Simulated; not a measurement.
Method: DFT r2SCAN, scalar-relativistic, plane waves, PAW. Settings: cutoff 500 eV, Γ-centred meshes no coarser than 0.19 Å⁻¹ for metals and 0.3 Å⁻¹ for insulators (2π included), Gaussian smearing.

These are static lattice energies at zero pressure. Larger cells and other orderings weren't all tried, so the list isn't exhaustive. The k mesh leaves about 4 meV/atom of noise in metals. No run is spin-polarised.

3 distinct structures were compared, and only named types are asked about.

(1) Which is lower for NbP2, the cubic Laves (C15) or the fluorite structure, and by how much?

## Answers

(1) The fluorite structure, by 491 meV/atom. It takes 18.3 Å³/atom against 14.6.

Timing: 6 of the runs behind this (r2SCAN cell relaxation) took 32 s to 6.6 min of wall time each (median 2.1 min), on 1 to 4 threads of Arm Neoverse V2 or Intel Xeon 6975P-C (Granite Rapids), where recorded. Some shared hosts; development build.
